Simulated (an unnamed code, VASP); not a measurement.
# Cross-check of Ti36HO72 (H transfer from O to O) between VASP and the unnamed code, part 2 of 2

Wanted: the spread between two codes on one cell, functional and k mesh. The unnamed-code run is a path of several images between two structures; VASP solves one of them, and the two are compared there.

VASP 6.6.1 and the unnamed code.

So far: The starting structure; the unnamed code: path of images, PBEsol.

**3. VASP: single point, PBEsol, pair 1**

Level of this step: PBEsol, no spin polarisation; plane waves and PAW (Ti_sv, O, H) (VASP).

The same cell, functional and mesh now go to VASP, with its own data sets.

Lines of VASP's logs that name or quote its potential files are left out.

Input file INCAR:

```
SYSTEM = Ti36HO72
PREC = Accurate
ENCUT = 520
EDIFF = 1E-06
NELM = 120
ISMEAR = 0
SIGMA = 0.01
LREAL = Auto
ALGO = Normal
GGA = PS
NELECT = 864
NBANDS = 512
LASPH = .TRUE.
LORBIT = 11
LWAVE = .FALSE.
LCHARG = .FALSE.
ISIF = 2
ISYM = 0
GGA_COMPAT = .FALSE.
EFERMI = MIDGAP
NCORE = 2
```

Input file POSCAR:

```
Ti36HO72
1.0
    0.0000000000    -11.3063796292      0.0000000000
   11.3063796292      0.0000000000      0.0000000000
   -3.7687932097      3.7687932097      9.5583074700
Ti O H
36 72 1
Direct
    0.9984782723      0.9996266506      0.9995934427
    0.2485531286      0.0825656011      0.2495034824
[... 3 atom lines left out ...]
    0.2473189656      0.4159927641      0.2496083127
    0.9982675668      0.3315861111      0.4994252398
[... 3 atom lines left out ...]
    0.9983897626      0.6672632878      0.4995904364
[... 2 atom lines left out ...]
    0.5800671143      0.0810924482      0.2449853185
[... 2 atom lines left out ...]
    0.3280670166      0.3318871608      0.9971715704
    0.5770616632      0.4127204628      0.2395969168
    0.3303965405      0.3326813568      0.4983971289
    0.5822550610      0.4169425506      0.7505080813
[... 5 atom lines left out ...]
    0.9154903485      0.0825135417      0.2492724792
[... 2 atom lines left out ...]
    0.6673787056      0.3319500251      0.9980304044
    0.9152723614      0.4160217449      0.2495997338
    0.6635021919      0.3230598818      0.5022784646
    0.9165676610      0.4156818615      0.7501748633
[... 2 atom lines left out ...]
    0.6634741178      0.6776243591      0.5025391802
[... 1 atom line left out ...]
    0.3200625617      0.1525540344      0.4572725887
[... 2 atom lines left out ...]
    0.2621256858      0.2630991185      0.2912222701
    0.3175762367      0.1517521567      0.9565288655
[... 3 atom lines left out ...]
    0.3157473139      0.4847807324      0.4556556706
[... 2 atom lines left out ...]
    0.2619693248      0.5967177698      0.2911246587
[... 12 atom lines left out ...]
    0.6506084916      0.1502064897      0.4572401561
    0.4004833649      0.0678297548      0.2062477072
    0.5125715132      0.0141393727      0.0420116220
    0.5930376938      0.2667571230      0.2958841834
    0.6510008298      0.1520649029      0.9570271754
[... 3 atom lines left out ...]
    0.6840379633      0.4878313903      0.4647535156
    0.4004288872      0.4019062832      0.2072443271
    0.5125425139      0.3468460610      0.0419140105
    0.5929162154      0.5962156800      0.2959296935
[... 2 atom lines left out ...]
    0.5136974734      0.3543394774      0.5399719580
    0.5971276993      0.5970243063      0.7924137222
    0.6505892591      0.8203193639      0.4572594064
[... 2 atom lines left out ...]
    0.5962045906      0.9299017708      0.2912713374
[... 2 atom lines left out ...]
    0.5137148544      0.6717379404      0.5401862219
[... 1 atom line left out ...]
    0.9851680822      0.1514856560      0.4566287508
    0.7340947999      0.0711018485      0.2070374913
[... 1 atom line left out ...]
    0.9311194508      0.2638023920      0.2922808257
[... 4 atom lines left out ...]
    0.9750722885      0.4852982687      0.4572536523
    0.7344255768      0.4016084308      0.2061849345
[... 1 atom line left out ...]
    0.9314011824      0.5968095515      0.2923878531
[... 1 atom line left out ...]
    0.7343768282      0.3984962790      0.7077892212
    0.8466753328      0.3430035841      0.5428678682
    0.9271988878      0.5962851804      0.7901257648
[... 5 atom lines left out ...]
    0.7343639516      0.7391193200      0.7079283672
    0.8467098716      0.6848543475      0.5429282346
[... 1 atom line left out ...]
    0.7749792014      0.4919281183      0.4768356756
```

Input file KPOINTS:

```
Points of the shifted mesh
1
Reciprocal
 0.2500000000  0.2500000000  0.2500000000 1
```

The projector-augmented-wave data sets are Ti_sv, O and H (PBE family, release 64).

Run with:

```console
$ mpirun -np 8 vasp_std
```

Numbers of over 12 decimals in the logs are rounded to 6 here.

The program printed:

```text
[banner, memory and clock lines left out]
running    8 mpi-ranks, on    1 nodes
[...]
|                                                                             |
|               ----> ADVICE to this user running VASP <----                  |
|                                                                             |
|     You enforced a specific xc type in the INCAR file but a different       |
|     [... a line on the potential file left out ...]
|     I HOPE YOU KNOW WHAT YOU ARE DOING!                                     |
|                                                                             |

 LDA part: xc-table for (Slater+PW92), standard interpolation
 POSCAR, INCAR and KPOINTS ok, starting setup
[...]
entering main loop
       N       E                     dE             d eps       ncg     rms          rms(c)
DAV:   1     0.149907340294E+05    0.14991E+05   -0.41554E+05  1032   0.199E+03
DAV:   2     0.233731615910E+04   -0.12653E+05   -0.12118E+05  1024   0.637E+02
DAV:   3    -0.937501508549E+03   -0.32748E+04   -0.31514E+04  1224   0.280E+02
DAV:   4    -0.128162502318E+04   -0.34412E+03   -0.34278E+03  1400   0.973E+01
DAV:   5    -0.131135935077E+04   -0.29734E+02   -0.29722E+02  1632   0.240E+01BRMIX: very serious problems
 the old and the new charge density differ
 old charge density:   865.00000 new  863.99999
    0.137E+02
DAV:   6    -0.102621068764E+04    0.28515E+03   -0.19377E+03  1424   0.103E+02    0.532E+01
DAV:   7    -0.102248982469E+04    0.37209E+01   -0.28301E+02  1464   0.306E+01    0.327E+01
DAV:   8    -0.102295153009E+04   -0.46171E+00   -0.56753E+01  1416   0.179E+01    0.149E+01
DAV:   9    -0.102087356590E+04    0.20780E+01   -0.28342E+01  1440   0.122E+01    0.587E+00
[...]
DAV:  17    -0.102081708305E+04    0.10826E-04   -0.18054E-04  1504   0.275E-02    0.135E-02
DAV:  18    -0.102081708813E+04   -0.50792E-05   -0.21573E-05  1312   0.970E-03    0.627E-03
DAV:  19    -0.102081708865E+04   -0.51907E-06   -0.85192E-06  1232   0.697E-03
   1 F= -.10208171E+04 E0= -.10208171E+04  d E =0.000000E+00
```

OUTCAR, selected parts (step 3):

```text
  FREE ENERGIE OF THE ION-ELECTRON SYSTEM (eV)
  ---------------------------------------------------
  free  energy   TOTEN  =     -1020.8170886530 eV

  energy  without entropy=    -1020.8170886530  energy(sigma->0) =    -1020.81708865
```

The run ends at a pressure of -0.28 GPa, with forces up to 0.12 eV/Å.

**4. Differences**

Known differences besides the potentials themselves: fixed occupations in the unnamed code, narrow Gaussian smearing in VASP; the cutoff is 420 eV in the unnamed code and 520 eV in VASP (PREC = Accurate, projectors in real space); the unnamed code makes its cores anew for this functional, VASP keeps those of its PBE data sets. Total energies have different zeros and are not compared.

The largest component of a force difference here is 118 meV/Å. The cell carries a charge of +1 e against a uniform background, so its pressure also hangs on how the neutralising background is counted, and in a defect's cell a gap may be the spacing between its levels.

**5. The unnamed code: path of images, PBEsol**

With cell and atoms fixed, the geometry can't cause a difference; cores, projectors, grids and the points listed under the comparison can.

The unnamed-code run is a path of several images between two structures; VASP solves one of them, and the two are compared there.

This is the run of step 2 again, met here at its other cell.

**6. VASP: single point, PBEsol, pair 2**

The same cell, functional and mesh now go to VASP, with its own data sets.

INCAR is that of step 3.

Input file POSCAR:

```
Ti36HO72
1.0
    0.0000000000    -11.3063796292      0.0000000000
   11.3063796292      0.0000000000      0.0000000000
   -3.7687932097      3.7687932097      9.5583074700
Ti O H
36 72 1
Direct
    0.0001219783      0.9996144772      0.9998875324
    0.2507293342      0.0828737462      0.2498884878
[... 3 atom lines left out ...]
    0.2438098013      0.4163900669      0.2504985331
    0.9955319371      0.3319074282      0.4996282046
[... 6 atom lines left out ...]
    0.5836196381      0.0856922568      0.2466434573
[... 2 atom lines left out ...]
    0.3239085198      0.3302931454      0.9930626839
    0.5678653746      0.4126547716      0.2322418490
    0.3268485532      0.3326082218      0.4987765894
    0.5799880874      0.4186036249      0.7539605754
[... 2 atom lines left out ...]
    0.3335158296      0.6657884158      0.4987590130
[... 5 atom lines left out ...]
    0.6678633286      0.3313796685      0.9980389834
    0.9129204799      0.4164008879      0.2495128983
    0.6597173942      0.3223653748      0.5083771384
    0.9164955129      0.4169429430      0.7504670699
[... 2 atom lines left out ...]
    0.6675195133      0.6707945670      0.4988902078
[... 1 atom line left out ...]
    0.3206146875      0.1527186799      0.4583152419
[... 2 atom lines left out ...]
    0.2606019843      0.2637205776      0.2927103997
    0.3168857167      0.1514153309      0.9559471725
[... 3 atom lines left out ...]
    0.3143235757      0.4851249342      0.4561934227
[... 2 atom lines left out ...]
    0.2642041585      0.5963149776      0.2907234370
[... 12 atom lines left out ...]
    0.6468491908      0.1500070376      0.4588297681
    0.4027229023      0.0726209490      0.2075669784
    0.5144714518      0.0153092810      0.0430197502
    0.6031370546      0.2648097451      0.2943582856
    0.6511101927      0.1518909744      0.9574948315
[... 3 atom lines left out ...]
    0.6724640450      0.4782747402      0.4542989450
    0.3980019315      0.3972512049      0.2064536014
    0.5088273465      0.3465542706      0.0369569614
    0.5915968635      0.5945520977      0.2922563444
[... 2 atom lines left out ...]
    0.5110666768      0.3539357421      0.5417468538
    0.5965635170      0.5976414925      0.7930346480
    0.6526550193      0.8172061012      0.4575882303
[... 2 atom lines left out ...]
    0.5975764385      0.9302802856      0.2933026594
[... 2 atom lines left out ...]
    0.5154017426      0.6706413557      0.5393280156
[... 1 atom line left out ...]
    0.9862869307      0.1517889473      0.4569601903
    0.7362149680      0.0659106576      0.2068683191
[... 1 atom line left out ...]
    0.9272890078      0.2638180962      0.2922486025
[... 4 atom lines left out ...]
    0.9793397530      0.4848411440      0.4565132492
    0.7331905415      0.4038462136      0.2050108773
[... 1 atom line left out ...]
    0.9316995872      0.5969499923      0.2922360479
[... 1 atom line left out ...]
    0.7332201577      0.3996284047      0.7095635939
    0.8455864508      0.3430453911      0.5434531183
    0.9283027225      0.5968134109      0.7915639901
[... 5 atom lines left out ...]
    0.7352739900      0.7346300173      0.7054225888
    0.8474191320      0.6820970695      0.5415424244
[... 1 atom line left out ...]
    0.7371040369      0.4345889868      0.4193146132
```

KPOINTS is that of step 3.

Run with:

```console
$ mpirun -np 8 vasp_std
```

The program printed:

```text
[banner, memory and clock lines left out]
running    8 mpi-ranks, on    1 nodes
[...]
[... a notice as in an earlier step ...]

 LDA part: xc-table for (Slater+PW92), standard interpolation
 POSCAR, INCAR and KPOINTS ok, starting setup
[...]
entering main loop
       N       E                     dE             d eps       ncg     rms          rms(c)
DAV:   1     0.149915190630E+05    0.14992E+05   -0.41561E+05  1032   0.199E+03
DAV:   2     0.233650831543E+04   -0.12655E+05   -0.12121E+05  1024   0.637E+02
DAV:   3    -0.941143964569E+03   -0.32777E+04   -0.31571E+04  1224   0.280E+02
DAV:   4    -0.128134215120E+04   -0.34020E+03   -0.33884E+03  1400   0.986E+01
DAV:   5    -0.131062240945E+04   -0.29280E+02   -0.29268E+02  1632   0.234E+01BRMIX: very serious problems
 the old and the new charge density differ
 old charge density:   865.00000 new  864.00000
    0.137E+02
DAV:   6    -0.102567449492E+04    0.28495E+03   -0.19307E+03  1416   0.103E+02    0.532E+01
DAV:   7    -0.102204098317E+04    0.36335E+01   -0.28426E+02  1472   0.308E+01    0.326E+01
DAV:   8    -0.102247266887E+04   -0.43169E+00   -0.57459E+01  1432   0.179E+01    0.149E+01
DAV:   9    -0.102037772546E+04    0.20949E+01   -0.28605E+01  1424   0.122E+01    0.593E+00
[...]
DAV:  18    -0.102032001638E+04   -0.54012E-05   -0.20584E-05  1320   0.989E-03    0.766E-03
DAV:  19    -0.102032001660E+04   -0.21815E-06   -0.10807E-05  1208   0.772E-03    0.486E-03
DAV:  20    -0.102032001733E+04   -0.72776E-06   -0.19018E-06   744   0.374E-03
   1 F= -.10203200E+04 E0= -.10203200E+04  d E =0.000000E+00
```

Hardware: 8 MPI ranks of Intel Xeon 6975P-C (Granite Rapids), shared host.

Parts of OUTCAR (step 6):

```text
  FREE ENERGIE OF THE ION-ELECTRON SYSTEM (eV)
  ---------------------------------------------------
  free  energy   TOTEN  =     -1020.3200173293 eV

  energy  without entropy=    -1020.3200173293  energy(sigma->0) =    -1020.32001733
```

The run ends at a pressure of -0.15 GPa, with forces up to 1.2 eV/Å.

**7. Comparison**

Forces on 7 of the 109 atoms, those with the largest forces and the largest differences (eV/Å; atoms numbered as in POSCAR):

| atom | unnamed code x, y, z | VASP x, y, z |
| --- | --- | --- |
| Ti18 | -0.161, -0.010, 0.048 | -0.177, -0.038, 0.087 |
| Ti31 | -0.050, -0.014, -0.150 | 0.011, -0.037, -0.164 |
| Ti35 | 0.124, 0.027, 0.014 | 0.063, 0.032, 0.000 |
| O64 | -0.106, 0.254, -0.060 | -0.077, 0.248, -0.063 |
| O69 | 0.010, -0.015, 0.044 | 0.063, 0.067, 0.088 |
| O94 | -0.069, 0.020, 0.042 | -0.070, 0.042, 0.071 |
| H109 | 0.755, -0.555, 0.650 | 0.711, -0.666, 0.612 |

The forces differ by 16 meV/Å r.m.s., which is 23.1 % of the r.m.s. force of 0.070 eV/Å (both taken over all components). The cell carries a charge of +1 e against a uniform background, so its pressure also hangs on how the neutralising background is counted, and in a defect's cell a gap may be the spacing between its levels.

**8. The unnamed code: path of images, PBEsol**

A single point takes one fixed geometry, so differences don't come from the geometry; what else differs is listed under the comparison.

The unnamed-code run is a path of several images between two structures; VASP solves one of them, and the two are compared there.

This is the run of step 2 again, met here at its other cell.

**9. VASP: single point, PBEsol, pair 3**

The same cell, functional and mesh now go to VASP, with its own data sets.

INCAR is that of step 6.

Input file POSCAR:

```
Ti36HO72
1.0
    0.0000000000    -11.3063796292      0.0000000000
   11.3063796292      0.0000000000      0.0000000000
   -3.7687932097      3.7687932097      9.5583074700
Ti O H
36 72 1
Direct
    0.0001196246      0.9987887831      0.9994402775
    0.2507152930      0.0825183049      0.2492384774
[... 3 atom lines left out ...]
    0.2440179411      0.4156633363      0.2494659235
    0.9953138652      0.3319408072      0.4988177054
[... 3 atom lines left out ...]
    0.9999830144      0.6655542447      0.4987081672
[... 2 atom lines left out ...]
    0.5846162938      0.0774252930      0.2493691490
[... 2 atom lines left out ...]
    0.3265778668      0.3294351917      0.9939493472
    0.5702601764      0.4260536263      0.2397544761
    0.3258060749      0.3319674636      0.4978350001
    0.5779886900      0.4178987178      0.7548765325
[... 2 atom lines left out ...]
    0.3331748558      0.6654309026      0.4980911124
[... 5 atom lines left out ...]
    0.6660334407      0.3307345100      0.9984719052
    0.9126273785      0.4164697945      0.2487264620
    0.6620474583      0.3354065599      0.5157531305
    0.9184739167      0.4162670047      0.7506213859
[... 2 atom lines left out ...]
    0.6684540857      0.6624335909      0.5016697794
[... 1 atom line left out ...]
    0.3197318536      0.1520327260      0.4574983608
[... 2 atom lines left out ...]
    0.2600464977      0.2633303075      0.2922655511
    0.3171184509      0.1506648149      0.9552836659
[... 3 atom lines left out ...]
    0.3144360588      0.4847640562      0.4557353918
[... 2 atom lines left out ...]
    0.2645679150      0.5956234007      0.2898620921
[... 12 atom lines left out ...]
    0.6456288008      0.1537783427      0.4560898479
    0.4053279215      0.0777196046      0.2087711665
    0.5146346888      0.0138068212      0.0427919902
    0.6189748550      0.2699454460      0.2939844746
    0.6505833494      0.1513591782      0.9570600264
[... 3 atom lines left out ...]
    0.6562542132      0.4834457578      0.4536848196
    0.3994939964      0.3949626608      0.2067754156
    0.5094257782      0.3482831261      0.0385543153
    0.5910200880      0.5983690364      0.2893412886
[... 2 atom lines left out ...]
    0.5097130379      0.3517790167      0.5419881100
    0.5957877926      0.5969826932      0.7921257005
    0.6514944783      0.8180899811      0.4553053994
[... 2 atom lines left out ...]
    0.5973253181      0.9312442314      0.2910591659
[... 2 atom lines left out ...]
    0.5135835409      0.6757854181      0.5404407649
[... 1 atom line left out ...]
    0.9861042129      0.1513655689      0.4561583747
    0.7359681476      0.0659153767      0.2068214489
[... 1 atom line left out ...]
    0.9246485157      0.2634637470      0.2916655494
[... 4 atom lines left out ...]
    0.9817552847      0.4845051317      0.4559095858
    0.7328720240      0.4046218571      0.2046345555
[... 1 atom line left out ...]
    0.9312242510      0.5965271928      0.2913985566
[... 1 atom line left out ...]
    0.7336272250      0.4012330260      0.7111066495
    0.8456883910      0.3442118631      0.5431051487
    0.9284621702      0.5962000205      0.7912306675
[... 5 atom lines left out ...]
    0.7349424126      0.7330106713      0.7050657265
    0.8475991235      0.6820762009      0.5414240980
[... 1 atom line left out ...]
    0.7068078079      0.3139017544      0.3286827725
```

KPOINTS is that of step 6.

Run with:

```console
$ mpirun -np 8 vasp_std
```

The program printed:

```text
[... set-up lines as in an earlier step ...]
 entering main loop
       N       E                     dE             d eps       ncg     rms          rms(c)
DAV:   1     0.149918264695E+05    0.14992E+05   -0.41556E+05  1032   0.199E+03
DAV:   2     0.233495540145E+04   -0.12657E+05   -0.12122E+05  1024   0.637E+02
DAV:   3    -0.938055849736E+03   -0.32730E+04   -0.31520E+04  1224   0.281E+02
DAV:   4    -0.128240002334E+04   -0.34434E+03   -0.34308E+03  1432   0.971E+01
DAV:   5    -0.131059040024E+04   -0.28190E+02   -0.28178E+02  1616   0.234E+01BRMIX: very serious problems
 the old and the new charge density differ
 old charge density:   865.00000 new  864.00000
    0.137E+02
DAV:   6    -0.102552351598E+04    0.28507E+03   -0.19277E+03  1416   0.103E+02    0.532E+01
DAV:   7    -0.102203573251E+04    0.34878E+01   -0.28429E+02  1472   0.307E+01    0.326E+01
DAV:   8    -0.102247514479E+04   -0.43941E+00   -0.57262E+01  1400   0.179E+01    0.149E+01
DAV:   9    -0.102037174475E+04    0.21034E+01   -0.28575E+01  1440   0.122E+01    0.586E+00
[...]
DAV:  18    -0.102031910966E+04   -0.53836E-05   -0.23288E-05  1368   0.101E-02    0.681E-03
DAV:  19    -0.102031911042E+04   -0.75689E-06   -0.10693E-05  1240   0.767E-03    0.543E-03
DAV:  20    -0.102031911105E+04   -0.63032E-06   -0.16655E-06   744   0.373E-03
   1 F= -.10203191E+04 E0= -.10203191E+04  d E =0.000000E+00
```

Parts of OUTCAR (step 9):

```text
  FREE ENERGIE OF THE ION-ELECTRON SYSTEM (eV)
  ---------------------------------------------------
  free  energy   TOTEN  =     -1020.3191110491 eV

  energy  without entropy=    -1020.3191110491  energy(sigma->0) =    -1020.31911105
```

The run ends at a pressure of -0.15 GPa, with forces up to 1.1 eV/Å.

**10. Comparison**

Forces on 7 of the 109 atoms, those with the largest forces and the largest differences (eV/Å; atoms numbered as in POSCAR):

```csv
atom,"unnamed code x, y, z","VASP x, y, z"
Ti14,"-0.121, 0.029, -0.005","-0.058, 0.033, 0.003"
Ti18,"0.035, -0.006, 0.149","-0.017, -0.018, 0.168"
Ti31,"0.163, -0.039, -0.048","0.183, -0.054, -0.092"
O64,"0.001, -0.022, -0.047","-0.052, 0.061, -0.086"
O69,"0.097, 0.264, 0.060","0.067, 0.259, 0.064"
O99,"0.070, 0.020, -0.048","0.067, 0.042, -0.071"
H109,"-0.763, -0.551, -0.645","-0.719, -0.661, -0.606"
```

The forces differ by 16 meV/Å r.m.s., which is 22.9 % of the r.m.s. force of 0.070 eV/Å (both taken over all components). The cell carries a charge of +1 e against a uniform background, so its pressure also hangs on how the neutralising background is counted, and in a defect's cell a gap may be the spacing between its levels.

**11. Outcome**

* r.m.s. force difference (single point, PBEsol, pair 1): 15 meV/Å
* r.m.s. force difference (single point, PBEsol, pair 2): 16 meV/Å
* r.m.s. force difference (single point, PBEsol, pair 3): 16 meV/Å

**Reading.** The r.m.s. force difference is 16 meV/Å (single point, PBEsol, pair 2), beyond the 12 meV/Å picked in this series as the mark of a large difference. What causes the difference of the single point, PBEsol, pair 1 pair stays open here. What causes the difference of the single point, PBEsol, pair 2 pair stays open here. What causes the difference of the single point, PBEsol, pair 3 pair stays open here. 2 further pairs of this series are not shown here. Such differences can come from data sets, numerical settings and the points named under the comparisons, not from the functional's error against experiment.

[Lines on the potential files, build, host, timing and source positions are cut from VASP's logs without a mark.]

[Logs are printed without paths, hosts, clocks, repeated set-up lines and the standing remarks that a program may print on its own settings, such as how far it seeks lower states.]

[Hosts, paths, dates, database ids (printed as entryN), source tags and the programs' standing remarks are cut or masked in the printed files.]

[VASP runs that did not converge can be left out without a line of their own.]
